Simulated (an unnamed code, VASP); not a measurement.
# One calculation of ZrO2, two programs

```
Zr O
1.0
     3.59610    0.00000    0.00000
     0.00000    3.59610    0.00000
     0.00000    0.00000    5.17700
Zr O
2 4
Direct
  0.50000 0.50000 0.50000
  0.00000 0.00000 0.00000
  0.50000 0.00000 0.79700
  0.50000 0.00000 0.29700
  0.00000 0.50000 0.70300
  0.00000 0.50000 0.20300
```

Alike in both runs: task relaxation of cell and atoms; functional PBE; k mesh 7 × 7 × 5; occupations fermi-dirac, width 0.05 eV; no spin polarisation.

|  | VASP | unnamed code |
| --- | --- | --- |
| version | VASP 6.6.1 | unnamed code |
| potentials or method | VASP PAW PBE potentials, release 64 (Zr_sv_GW, O_GW) | unnamed-code PAW |
| plane-wave cutoff (eV) | 680 | 420 |
| valence electrons in the cell | 48 | 48 |

VASP gave:

```
gap on the k mesh at the Fermi level, each at its own relaxed structure (eV) : 4.04
relaxed volume (Å³/atom)                                                     : 11.52
relaxed cell length with the largest relative difference (Å)                 : 5.275
energy change over the relaxation (meV/atom)                                 : -6
```

Problem. Estimate the unnamed code's values.

Solution. gap on the k mesh at the Fermi level, each at its own relaxed structure (eV): 4.05; relaxed volume (Å³/atom): 11.54; relaxed cell length with the largest relative difference (Å): 5.282; energy change over the relaxation (meV/atom): -7.

Caveats: an odd mesh through Γ misses points on the zone boundary, where band edges often lie (VASP); odd divisions of the mesh miss points on the zone boundary, where band edges often lie, so the gap on the mesh can be too wide (unnamed code); the plane-wave basis is chosen anew once the cell has moved, so the energies of steps on either side of that aren't comparable (unnamed code); the pressure holds a Pulay correction of +0.7 GPa for the finite cutoff (unnamed code). PBE usually gives volumes a little too large and moduli too small.

Run times:

- unnamed code: 59 s of wall time on 2 threads of an Intel Xeon at 2.5 GHz (Skylake/Cascade Lake), started by `dft run input.yaml --threads 2 --pin off --max-ram 5632MiB --backend cpu --events-out ev --progress --plain --runs-dir out`.

Each run was timed once on a host shared with other jobs, which can slow it. The unnamed code's time covers its whole relaxation, of 8 steps. The unnamed code was a development build. These times show the scale of the cost.
